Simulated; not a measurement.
# TiS2: lattice vibrations and screening, part 3 of 4

This session takes TiS2 and sets out to relax the cell, relax to small forces and stress, get the zone-centre modes and read the electric field gradients at the nuclei.

DFT PBE, scalar-relativistic, plane waves, PAW. The steps go on from the part before.

## (4) Tight relaxation for the response runs, with the smearing for a metal

Response runs need a geometry at rest under their own mesh and occupations; hence this stricter relaxation.

input.yaml

```yaml
crystal:
  lattice:
    - [0.0, 4.9153215599, 4.9153215599]
    - [4.9153215599, 0.0, 4.9153215599]
    - [4.9153215599, 4.9153215599, 0.0]
  atoms:
    - { symbol: Ti, position: [0.125, 0.125, 0.625] }
    - { symbol: Ti, position: [0.125, 0.625, 0.125] }
    - { symbol: Ti, position: [0.625, 0.125, 0.125] }
    - { symbol: Ti, position: [0.125, 0.125, 0.125] }
    - { symbol: S, position: [0.3725289342, 0.3725289342, 0.3725289342] }
    - { symbol: S, position: [0.3675868025, 0.8774710658, 0.8774710658] }
    - { symbol: S, position: [0.8774710658, 0.8774710658, 0.3675868025] }
    - { symbol: S, position: [0.8774710658, 0.3675868025, 0.8774710658] }
    - { symbol: S, position: [0.8774710658, 0.8774710658, 0.8774710658] }
    - { symbol: S, position: [0.8824131975, 0.3725289342, 0.3725289342] }
    - { symbol: S, position: [0.3725289342, 0.8824131975, 0.3725289342] }
    - { symbol: S, position: [0.3725289342, 0.3725289342, 0.8824131975] }
basis:
  ecutwfc: 420
kpoints:
  mp_grid: { grid: [6, 6, 6] }
hamiltonian:
  xc: pbe
scf:
  occupations: { method: fermi_dirac, width: 0.15 }
output:
  forces: true
  stress: true
  eigenvalues: true
relax:
  adjacent_minimum: "off"
  f_tol: 0.001
  max_steps: 60
  cell: { stress_tol: 0.01 }
```

On the command line:

```
$ dft run input.yaml --threads 8 --pin off --max-ram 22528MiB --backend cpu --events-out ev --progress --plain --runs-dir out
```

Standard output:

```text
Warning: RAYON_NUM_THREADS=8 ignored (pool sized by the plan → 8); use --threads N
band count auto-derived: 63 (N_el = 96.0; filled up to band 48; 60 by the electrons, moments and atoms)
[... 9 set-up lines as earlier in the session ...]
Crystal: 12 atoms, lattice volume = 237.512 Å³
Basis set: ecut = 420 eV, 4645 PW (Γ), exchange–correlation on 96×96×96 points (8 copies of the dense FFT grid, shifted against one another)
Bands: 63, of which v1, the nominal top of the filled ones, is band 48 counted from 1 (47 counted from 0)
[... 2 set-up lines as earlier in the session ...]
k-points: 16 of 216
[... 8 set-up lines as earlier in the session ...]
SCF iter   1: F=—  HF=-17230.592027 eV  |F-HF|=—  |Δ(HF+E_count)|=         —  Δρ=2.47e-3  dr2=1.75e-2  ethr=1.77e-3  ⟨swp⟩=5.0  Hψ=3916  notcnv=0
preconditioner: auto → LDOS  [metal: Δε(μ)=0.252 eV  Ē_g=6.796 eV  σ=0.150 eV  W_gap=0.39  n_scr=58 (ndim 8)  ℏωp=19.3 eV  f_vac=0.020  D(μ)=1.92/eV (n_scr^D=8)  β→1.0]
SCF iter   2: F=—  HF=-17230.593294 eV  |F-HF|=—  |Δ(HF+E_count)|=   1.27e-3  Δρ=3.17e-3  dr2=4.54e-2  ethr=1.82e-5  ⟨swp⟩=2.0  Hψ=1706  notcnv=0
SCF iter   3: F=—  HF=-17230.589564 eV  |F-HF|=—  |Δ(HF+E_count)|=   3.73e-3  Δρ=1.72e-3  dr2=1.48e-2  ethr=1.82e-5  ⟨swp⟩=2.0  Hψ=1413  notcnv=0
SCF iter   4: F=—  HF=-17230.587851 eV  |F-HF|=—  |Δ(HF+E_count)|=   1.71e-3  Δρ=5.27e-4  dr2=1.14e-3  ethr=1.55e-5  ⟨swp⟩=1.8  Hψ=1044  notcnv=0
SCF iter   5: F=—  HF=-17230.587717 eV  |F-HF|=—  |Δ(HF+E_count)|=   1.34e-4  Δρ=6.73e-5  dr2=3.15e-5  ethr=1.19e-6  ⟨swp⟩=2.0  Hψ=1136  notcnv=0
SCF iter   6: F=—  HF=-17230.587531 eV  |F-HF|=—  |Δ(HF+E_count)|=   1.86e-4  Δρ=8.70e-6  dr2=1.24e-7  ethr=3.28e-8  ⟨swp⟩=2.0  Hψ=1399  notcnv=0
SCF iter   7: F=-17230.587531 eV  HF=-17230.587531 eV  |F-HF|=5.98e-9  |Δ(HF+E_count)|=   7.85e-8  Δρ=2.67e-6  dr2=2.21e-8  ethr=1.04e-10  ⟨swp⟩=5.5  Hψ=3828  notcnv=0
SCF 1 converged in 7 iterations: F = -17230.587531 eV  dr2 = 2.21e-8
relax step   1: F+E_penalty+E_count = -17230.58753120 eV  Δ(F+E_penalty+E_count) = +0.000e0 eV  max|allowed force component| = 6.064e-3 eV/Å  Δτ_max = 0.0000 Å  P = -0.026 GPa  Ω = 237.512 Å³  (7 SCF iters, dr2 threshold 1.00e-7 eV, accepted)
Crystal: 12 atoms, lattice volume = 236.575 Å³
[... 2 set-up lines as earlier in the session ...]
iter 1 solved again at ethr=1.77e-6 eV; its pass at ethr=3.10e-3 eV (dr2=1.69e-3 eV) is discarded
SCF iter   1: F=—  HF=-17230.587842 eV  |F-HF|=—  |Δ(HF+E_count)|=         —  Δρ=4.51e-4  dr2=1.50e-3  ethr=1.77e-6  ⟨swp⟩=2.9  Hψ=4405  notcnv=0
preconditioner: auto → LDOS  [metal: Δε(μ)=0.272 eV  Ē_g=6.782 eV  σ=0.150 eV  W_gap=0.42  n_scr=58 (ndim 8)  ℏωp=19.3 eV  f_vac=0.020  D(μ)=2.04/eV (n_scr^D=8)  β→1.0]
SCF iter   2: F=—  HF=-17230.588701 eV  |F-HF|=—  |Δ(HF+E_count)|=   8.59e-4  Δρ=1.09e-3  dr2=8.06e-3  ethr=1.56e-6  ⟨swp⟩=2.1  Hψ=1525  notcnv=0  recentre
SCF iter   3: F=—  HF=-17230.587621 eV  |F-HF|=—  |Δ(HF+E_count)|=   1.08e-3  Δρ=1.88e-4  dr2=2.13e-4  ethr=1.56e-6  ⟨swp⟩=2.1  Hψ=1423  notcnv=0
SCF iter   4: F=—  HF=-17230.587594 eV  |F-HF|=—  |Δ(HF+E_count)|=   2.69e-5  Δρ=3.15e-5  dr2=2.53e-6  ethr=2.22e-7  ⟨swp⟩=2.1  Hψ=1273  notcnv=0
SCF iter   5: F=—  HF=-17230.587399 eV  |F-HF|=—  |Δ(HF+E_count)|=   1.96e-4  Δρ=7.01e-6  dr2=7.48e-8  ethr=2.64e-9  ⟨swp⟩=2.0  Hψ=1528  notcnv=0
SCF iter   6: F=-17230.587399 eV  HF=-17230.587399 eV  |F-HF|=1.09e-10  |Δ(HF+E_count)|=   3.97e-8  Δρ=6.10e-7  dr2=7.70e-10  ethr=2.39e-12  ⟨swp⟩=3.2  Hψ=4187  notcnv=0
SCF 2 converged in 6 iterations: F = -17230.587399 eV  dr2 = 7.70e-10
relax step   2: F+E_penalty+E_count = -17230.58739869 eV  Δ(F+E_penalty+E_count) = +1.325e-4 eV  max|allowed force component| = 1.129e-2 eV/Å  Δτ_max = 0.0058 Å  P = +0.018 GPa  Ω = 236.575 Å³  energy of the carried Pulay correction = +4.972e-5 eV  (6 SCF iters, dr2 threshold 2.30e-9 eV, rejected (line search))
Crystal: 12 atoms, lattice volume = 237.128 Å³
iter 1 solved again at ethr=6.14e-7 eV; its pass at ethr=3.10e-3 eV (dr2=5.90e-4 eV) is discarded
SCF iter   1: F=—  HF=-17230.587954 eV  |F-HF|=—  |Δ(HF+E_count)|=         —  Δρ=2.66e-4  dr2=5.16e-4  ethr=6.14e-7  ⟨swp⟩=3.1  Hψ=4398  notcnv=0
preconditioner: auto → LDOS  [metal: Δε(μ)=0.264 eV  Ē_g=6.784 eV  σ=0.150 eV  W_gap=0.41  n_scr=58 (ndim 8)  ℏωp=19.3 eV  f_vac=0.021  D(μ)=2.00/eV (n_scr^D=8)  β→1.0]
SCF iter   2: F=—  HF=-17230.588266 eV  |F-HF|=—  |Δ(HF+E_count)|=   3.13e-4  Δρ=6.46e-4  dr2=2.83e-3  ethr=5.37e-7  ⟨swp⟩=2.1  Hψ=1533  notcnv=0  recentre
SCF iter   3: F=—  HF=-17230.587895 eV  |F-HF|=—  |Δ(HF+E_count)|=   3.71e-4  Δρ=1.14e-4  dr2=7.82e-5  ethr=5.37e-7  ⟨swp⟩=2.0  Hψ=1421  notcnv=0
SCF iter   4: F=—  HF=-17230.587809 eV  |F-HF|=—  |Δ(HF+E_count)|=   8.58e-5  Δρ=1.91e-5  dr2=9.26e-7  ethr=8.14e-8  ⟨swp⟩=2.1  Hψ=1269  notcnv=0
SCF iter   5: F=—  HF=-17230.587678 eV  |F-HF|=—  |Δ(HF+E_count)|=   1.32e-4  Δρ=4.31e-6  dr2=2.76e-8  ethr=9.65e-10  ⟨swp⟩=2.0  Hψ=1519  notcnv=0
SCF iter   6: F=—  HF=-17230.587678 eV  |F-HF|=—  |Δ(HF+E_count)|=   1.40e-8  Δρ=3.62e-7  dr2=4.17e-10  ethr=2.87e-11  ⟨swp⟩=2.1  Hψ=1511  notcnv=0
SCF iter   7: F=—  HF=-17230.587678 eV  |F-HF|=—  |Δ(HF+E_count)|=  9.82e-11  Δρ=9.17e-8  dr2=1.33e-11  ethr=1.00e-12  ⟨swp⟩=2.0  Hψ=1422  notcnv=0
SCF iter   8: F=-17230.587678 eV  HF=-17230.587678 eV  |F-HF|=7.28e-12  |Δ(HF+E_count)|=  1.09e-11  Δρ=1.28e-8  dr2=4.29e-13  ethr=1.00e-12  ⟨swp⟩=5.0  Hψ=3940  notcnv=0
SCF 3 converged in 8 iterations: F = -17230.587678 eV  dr2 = 4.29e-13
relax step   3: F+E_penalty+E_count = -17230.58767775 eV  Δ(F+E_penalty+E_count) = -1.465e-4 eV  max|allowed force component| = 2.078e-5 eV/Å  Δτ_max = 0.0022 Å  P = -0.001 GPa  Ω = 237.128 Å³  energy of the carried Pulay correction = +2.033e-5 eV  (8 SCF iters, accepted)
[... 1 set-up line as earlier in the session ...]
iter 1 solved again at ethr=7.21e-8 eV; its pass at ethr=3.10e-3 eV (dr2=6.92e-5 eV) is discarded
SCF iter   1: F=—  HF=-17230.587854 eV  |F-HF|=—  |Δ(HF+E_count)|=         —  Δρ=8.49e-7  dr2=4.98e-10  ethr=7.21e-8  ⟨swp⟩=3.1  Hψ=6483  notcnv=0
eigensolver tolerance schedule: the retry pair's looser diagonalisation over-reported the residual by 139018.99 of it (diagonalisation noise at an unbounded share of the residual, at the tolerance the schedule requests for it); recorded, not acted on — ethr = c·dr2/N_el stays at c = 1.0e-1
preconditioner: auto → LDOS  [metal: Δε(μ)=0.266 eV  Ē_g=6.782 eV  σ=0.150 eV  W_gap=0.41  n_scr=58 (ndim 8)  ℏωp=19.3 eV  f_vac=0.021  D(μ)=2.01/eV (n_scr^D=8)  β→1.0]
SCF iter   2: F=—  HF=-17230.587667 eV  |F-HF|=—  |Δ(HF+E_count)|=   1.88e-4  Δρ=9.41e-7  dr2=2.07e-9  ethr=1.00e-12  ⟨swp⟩=4.0  Hψ=3083  notcnv=0
SCF iter   3: F=—  HF=-17230.587667 eV  |F-HF|=—  |Δ(HF+E_count)|=  2.15e-10  Δρ=4.39e-7  dr2=3.43e-10  ethr=1.00e-12  ⟨swp⟩=2.6  Hψ=1855  notcnv=0
SCF iter   4: F=—  HF=-17230.587667 eV  |F-HF|=—  |Δ(HF+E_count)|=  7.28e-12  Δρ=2.59e-7  dr2=5.38e-11  ethr=1.00e-12  ⟨swp⟩=1.0  Hψ=1008  notcnv=0
SCF iter   5: F=—  HF=-17230.587667 eV  |F-HF|=—  |Δ(HF+E_count)|=  1.82e-11  Δρ=7.95e-8  dr2=2.88e-11  ethr=1.00e-12  ⟨swp⟩=1.0  Hψ=1008  notcnv=0
SCF iter   6: F=-17230.587667 eV  HF=-17230.587667 eV  |F-HF|=3.64e-12  |Δ(HF+E_count)|=  7.28e-12  Δρ=4.09e-8  dr2=1.30e-12  ethr=1.00e-12  ⟨swp⟩=4.8  Hψ=4327  notcnv=0
SCF 4 converged in 6 iterations: F = -17230.587667 eV  dr2 = 1.30e-12
relax step   4: F+E_penalty+E_count = -17230.58766669 eV  Δ(F+E_penalty+E_count) = +1.106e-5 eV  max|allowed force component| = 2.049e-5 eV/Å  Δτ_max = 0.0000 Å  P = -0.001 GPa  Ω = 237.128 Å³  stress off target by 8.27e-4 GPa  SCF on the basis re-selected at this cell (its energy is not comparable with the rows above)  (6 SCF iters)
basis re-selected at this cell: Δ(F+E_penalty+E_count) = +1.106e-5 eV, ΔP = -0.000 GPa vs the last step (what re-selecting the basis moved, of the pressure what is left beyond the Pulay correction that the steps carried, after the strain that the cell walked since its last selection, with what the two solves' SCF thresholds leave and, on support functions, any second-order correction that the steps lacked; it is no measure of the basis error at this ecutwfc). This SCF's stress stands 8.27e-4 GPa from its target on what of the cell is left free (relax.cell.stress_tol is 1.00e-2 GPa) and its largest allowed force component is 2.05e-5 eV/Å (relax.f_tol is 1.00e-3 eV/Å): within both
SCF converged after 6 iterations
Free energy (F): -17230.587667 eV
Harris-Foulkes:  -17230.587667 eV  (|F-HF|=3.64e-12)
Internal energy: -17230.409978 eV  (E = F + TS)
E sigma→0 (E₀):  -17230.498822 eV
Entropy (-TS):   -0.177688 eV (-14.807 meV/atom)
Fermi energy:    7.236323 eV
--- Per-component energies (eV) ---
  E_band       = -897.971876
  E_kinetic    = 1938.391123
  E_local      = -6438.903561  (includes V_loc(G=0)·N_el)
  E_nonlocal   = 251.026838
  E_hartree    = 2627.466936
  E_xc         = -1168.729926
  E_vxc        = -1189.736615  (∫ρ·V_xc dr)
  E_paw        = -8986.959444  (= ΣΔE_a)
  E_vpaw       = -713.684071  (= ΣTr[D̂ρ^β])
  E_aug_tail   = 0.000510  (compensation charges beyond the density's cutoff)
  E_ewald      = -5452.702455
  E_smearing   = -0.177688  (= −TS)
  E_closure    = -0.000000  (closes the sum)
  Σ components = -17230.587667   (vs F -17230.587667, Δ=0.00e0)
--- Forces (eV/Å), atoms counted from 1 ---
  atom   1  Ti    -0.00000000     0.00000000    -0.00000000
  atom   2  Ti    -0.00000000     0.00000000     0.00000000
  atom   3  Ti    -0.00000000     0.00000000    -0.00000000
  atom   4  Ti     0.00000000     0.00000000     0.00000000
  atom   5  S     -0.00002049    -0.00002049    -0.00002049
  atom   6  S      0.00002049    -0.00002049    -0.00002049
  atom   7  S     -0.00002049    -0.00002049     0.00002049
  atom   8  S     -0.00002049     0.00002049    -0.00002049
  atom   9  S      0.00002049     0.00002049     0.00002049
  atom  10  S     -0.00002049     0.00002049     0.00002049
  atom  11  S      0.00002049    -0.00002049     0.00002049
  atom  12  S      0.00002049     0.00002049    -0.00002049
  max |Σ_I F_I| component: 2.98e-17 eV/Å
--- Stress (GPa, compression-positive) ---
       -0.000827      -0.000000       0.000000
       -0.000000      -0.000827      -0.000000
       -0.000000      -0.000000      -0.000827
  P = ⅓ Tr σ = -0.0008 GPa (-0.008 kbar)
--- Band table (eV; the first three rows and the last of 16) ---
  k-point 0: bands = ["-50.2844", "-50.2750", "-50.2750", "-50.2750", "-26.6157", "-26.5478", "-26.5478", "-26.5478", "-26.5140", "-26.5140", "-26.4825", "-26.4825", "-26.4825", "-26.4781", "-26.4781", "-26.4781", "-6.2716", "-4.6425", "-4.6337", "-4.6337", "-4.6337", "-4.5790", "-4.5790", "-4.5790", "2.0569", "2.1036", "2.1036", "2.1036", "3.0923", "3.0923", "3.2463", "4.3563", "4.3563", "4.7042", "4.7042", "4.7042", "5.2583", "5.2583", "5.2583", "5.7307", "5.7307", "5.7307", "5.7618", "5.7618", "5.7618", "7.0170", "7.0170", "7.3531", "7.3531", "7.3531", "7.6271", "8.1362", "8.1362", "8.1362", "8.8161", "8.8161", "8.8161", "9.1006", "9.1006", "9.1006", "10.8880", "10.8880", "11.1466"]
  k-point 1: bands = ["-50.2840", "-50.2755", "-50.2750", "-50.2750", "-26.6107", "-26.5468", "-26.5454", "-26.5454", "-26.5131", "-26.5131", "-26.4887", "-26.4840", "-26.4840", "-26.4799", "-26.4799", "-26.4781", "-6.1932", "-4.7799", "-4.6562", "-4.6562", "-4.6499", "-4.5667", "-4.5604", "-4.5604", "2.1855", "2.2176", "2.2176", "2.3646", "3.1200", "3.1200", "3.3013", "4.3039", "4.3039", "4.6347", "4.6418", "4.6418", "5.0894", "5.2207", "5.2207", "5.4691", "5.5032", "5.5032", "5.7893", "5.7893", "5.8453", "6.7730", "7.0876", "7.0876", "7.4098", "7.4098", "7.8196", "8.2500", "8.2500", "8.3434", "8.8146", "8.8146", "8.8148", "9.0800", "9.0800", "9.0941", "10.7495", "10.7495", "11.0012"]
  k-point 2: bands = ["-50.2828", "-50.2766", "-50.2750", "-50.2750", "-26.5995", "-26.5428", "-26.5401", "-26.5401", "-26.5098", "-26.5098", "-26.5042", "-26.4917", "-26.4917", "-26.4809", "-26.4809", "-26.4781", "-5.9776", "-5.1056", "-4.6856", "-4.6856", "-4.6687", "-4.5572", "-4.5389", "-4.5389", "2.5042", "2.5090", "2.5090", "3.0629", "3.1836", "3.1836", "3.3975", "4.1124", "4.1124", "4.5236", "4.5280", "4.5280", "4.6578", "4.8091", "4.8091", "4.9738", "5.5434", "5.5434", "5.7941", "5.8738", "5.8738", "6.0528", "6.9483", "6.9483", "7.6410", "7.6410", "8.1282", "8.4719", "8.4719", "8.4958", "8.7982", "8.7982", "8.8115", "9.0388", "9.0388", "9.0497", "10.5638", "10.5638", "10.7260"]
  k-point 15: bands = ["-50.2797", "-50.2797", "-50.2750", "-50.2750", "-26.5679", "-26.5679", "-26.5241", "-26.5241", "-26.5131", "-26.5131", "-26.5046", "-26.5046", "-26.4918", "-26.4918", "-26.4835", "-26.4835", "-5.4301", "-5.4301", "-4.9705", "-4.9705", "-4.5846", "-4.5846", "-4.4732", "-4.4732", "3.0532", "3.0532", "3.3347", "3.3347", "3.3815", "3.3815", "3.7253", "3.7253", "3.9679", "3.9679", "4.3070", "4.3070", "4.5729", "4.5729", "4.8282", "4.8282", "5.2653", "5.2653", "5.4164", "5.4164", "5.9544", "5.9544", "6.1784", "6.1784", "8.0037", "8.0037", "8.3438", "8.3438", "8.7636", "8.7636", "8.8536", "8.8536", "9.1238", "9.1238", "9.2931", "9.2931", "10.0190", "10.0190", "10.2472"]
--- Relaxed structure (3 steps of the walk, 2 accepted, 1 SCFs on fresh bases) ---
  F+E_penalty+E_count = -17230.58766669 eV   max|allowed force component| = 2.049e-5 eV/Å   (the final SCF, on the basis selected at the relaxed cell)
  cell:  # Å, volume = 237.1284 Å³
    - [-3.5030682726157173e-35, 4.912672749751176, 4.912672749751176]
    - [4.912672749751176, -6.687675793175462e-35, 4.912672749751176]
    - [4.912672749751176, 4.912672749751176, -2.5476860164477947e-35]
  atoms:
    - { symbol: Ti, position: [0.125, 0.125, 0.6250000000000001] }
    - { symbol: Ti, position: [0.125, 0.6250000000000001, 0.12499999999999994] }
    - { symbol: Ti, position: [0.6250000000000001, 0.125, 0.12499999999999994] }
    - { symbol: Ti, position: [0.125, 0.125, 0.125] }
    - { symbol: S, position: [0.3726598021861611, 0.3726598021861611, 0.3726598021861611] }
    - { symbol: S, position: [0.3679794065584834, 0.8773401978138391, 0.8773401978138392] }
    - { symbol: S, position: [0.8773401978138391, 0.8773401978138391, 0.3679794065584834] }
    - { symbol: S, position: [0.8773401978138391, 0.3679794065584834, 0.8773401978138392] }
    - { symbol: S, position: [0.8773401978138391, 0.8773401978138391, 0.8773401978138391] }
    - { symbol: S, position: [0.8820205934415171, 0.3726598021861611, 0.3726598021861611] }
    - { symbol: S, position: [0.3726598021861611, 0.8820205934415171, 0.3726598021861611] }
    - { symbol: S, position: [0.3726598021861611, 0.3726598021861611, 0.8820205934415171] }
```

Wall time 11 s (8 threads of an Arm CPU, shared host); peak memory 1.1 GiB.

Relaxation path:

```
step  energy from step 1 (eV/cell)  largest force component (eV/Å)  pressure (GPa)  volume (Å³)
   1                        0.0000                          0.0061           -0.03       237.51
   2                        0.0001                          0.0113            0.02       236.57
   3                       -0.0001                          0.0000            0.00       237.13
   4                       -0.0001                          0.0000            0.00       237.13
```

Step 1 is the start. Step 4 repeats the geometry before it on a plane-wave basis chosen anew for that cell, so its energy need not be comparable with the rows above. Step 2 was tried and not accepted.

|  | before | after | change |
| --- | --- | --- | --- |
| a (Å) | 6.951 | 6.948 | -0.1 % |
| b (Å) | 6.951 | 6.948 | -0.1 % |
| c (Å) | 6.951 | 6.948 | -0.1 % |
| volume (Å³/atom) | 19.79 | 19.76 | -0.2 % |
| shortest distance (Å) | 2.434 | 2.434 | 0.0 % |
| space group (0.01 Å) | Fd-3m | Fd-3m | same |

Forces and stress were held to the start's 48 operations: a distortion of lower symmetry was not tested.

## (5) Zone-centre modes

input.yaml

```yaml
crystal:
  lattice:
    - [0.0, 4.9126727498, 4.9126727498]
    - [4.9126727498, 0.0, 4.9126727498]
    - [4.9126727498, 4.9126727498, 0.0]
  atoms:
    - { symbol: Ti, position: [0.125, 0.125, 0.625] }
    - { symbol: Ti, position: [0.125, 0.625, 0.125] }
    - { symbol: Ti, position: [0.625, 0.125, 0.125] }
    - { symbol: Ti, position: [0.125, 0.125, 0.125] }
    - { symbol: S, position: [0.3726598022, 0.3726598022, 0.3726598022] }
    - { symbol: S, position: [0.3679794066, 0.8773401978, 0.8773401978] }
    - { symbol: S, position: [0.8773401978, 0.8773401978, 0.3679794066] }
    - { symbol: S, position: [0.8773401978, 0.3679794066, 0.8773401978] }
    - { symbol: S, position: [0.8773401978, 0.8773401978, 0.8773401978] }
    - { symbol: S, position: [0.8820205934, 0.3726598022, 0.3726598022] }
    - { symbol: S, position: [0.3726598022, 0.8820205934, 0.3726598022] }
    - { symbol: S, position: [0.3726598022, 0.3726598022, 0.8820205934] }
basis:
  ecutwfc: 420
kpoints:
  mp_grid: { grid: [6, 6, 6] }
hamiltonian:
  xc: pbe
scf:
  occupations: { method: fermi_dirac, width: 0.15 }
output:
  eigenvalues: true
phonons:
  method: dfpt
  eigenvectors: true
```

On the command line:

```
$ dft run input.yaml --threads 8 --pin off --max-ram 22528MiB --backend cpu --events-out ev --progress --plain --runs-dir out
```

Standard output (excerpt; [...] marks lines left out):

```text
Warning: RAYON_NUM_THREADS=8 ignored (pool sized by the plan → 8); use --threads N
band count auto-derived: 63 (N_el = 96.0; filled up to band 48; 60 by the electrons, moments and atoms)
[...]
[... 4 set-up lines as earlier in the session ...]
[...]
Crystal: 12 atoms, lattice volume = 237.128 Å³
[...]
  ASR residual per site (eV/Å²): 1.00e-3 1.00e-3 1.00e-3 1.00e-3 2.66e-5 2.66e-5 2.66e-5 2.66e-5 2.66e-5 2.66e-5 2.66e-5 2.66e-5
  Γ frequencies (cm⁻¹): 0.00 0.00 0.00 43.56 43.56 43.56 95.58 95.58 95.58 111.35 111.35 180.31 180.31 180.31 187.48 187.48 187.48 222.25 222.25 222.25 237.29 237.29 242.83 262.74 262.74 262.74 270.40 270.40 315.97 315.97 315.97 323.18 353.68 353.68 353.68 361.42
  non-analytic LO–TO correction: not included (Born effective charges unavailable; polar crystals: no LO–TO splitting at Γ)
```

Wall time 71 s (8 threads of an Arm CPU, shared host); peak memory 3.9 GiB.

The optical modes at Γ, the three translations left out (i: imaginary):

| cm⁻¹ | THz | modes |
| --- | --- | --- |
| 44 | 1.31 | 3 |
| 96 | 2.87 | 3 |
| 111 | 3.34 | 2 |
| 180 | 5.41 | 3 |
| 187 | 5.62 | 3 |
| 222 | 6.66 | 3 |
| 237 | 7.11 | 2 |
| 243 | 7.28 | 1 |
| 263 | 7.88 | 3 |
| 270 | 8.11 | 2 |
| 316 | 9.47 | 3 |
| 323 | 9.69 | 1 |
| 354 | 10.60 | 3 |
| 361 | 10.84 | 1 |

Displacements in the lowest optical mode (44 cm⁻¹), eigenvector over the root of the mass, scaled so that the longest move is 1. It is one member of a degenerate level, so its direction within the level is arbitrary.

| atom | x | y | z |
| --- | --- | --- | --- |
| Ti1 | -0.59 | -0.57 | 0.57 |
| Ti2 | 0.03 | -0.17 | 0.17 |
| Ti3 | -0.26 | 0.12 | 0.24 |
| Ti4 | -0.30 | -0.28 | -0.16 |
| S5 | 0.20 | 0.15 | -0.29 |
| S6 | 0.21 | 0.30 | -0.14 |
| S7 | 0.09 | 0.04 | -0.02 |
| S8 | 0.33 | 0.19 | -0.17 |
| S9 | 0.20 | 0.15 | -0.29 |
| S10 | 0.21 | 0.30 | -0.14 |
| S11 | 0.33 | 0.19 | -0.17 |
| S12 | 0.09 | 0.04 | -0.02 |

Displacements in the highest mode (361 cm⁻¹), eigenvector over the root of the mass, scaled so that the longest move is 1.

| atom | x | y | z |
| --- | --- | --- | --- |
| Ti1 | 0.58 | 0.58 | -0.58 |
| Ti2 | 0.58 | -0.58 | 0.58 |
| Ti3 | -0.58 | 0.58 | 0.58 |
| Ti4 | -0.58 | -0.58 | -0.58 |
| S5 | 0.41 | 0.41 | 0.41 |
| S6 | 0.41 | -0.41 | -0.41 |
| S7 | -0.41 | -0.41 | 0.41 |
| S8 | -0.41 | 0.41 | -0.41 |
| S9 | 0.41 | 0.41 | 0.41 |
| S10 | 0.41 | -0.41 | -0.41 |
| S11 | -0.41 | 0.41 | -0.41 |
| S12 | -0.41 | -0.41 | 0.41 |

(Continued in part 4 of 4.)
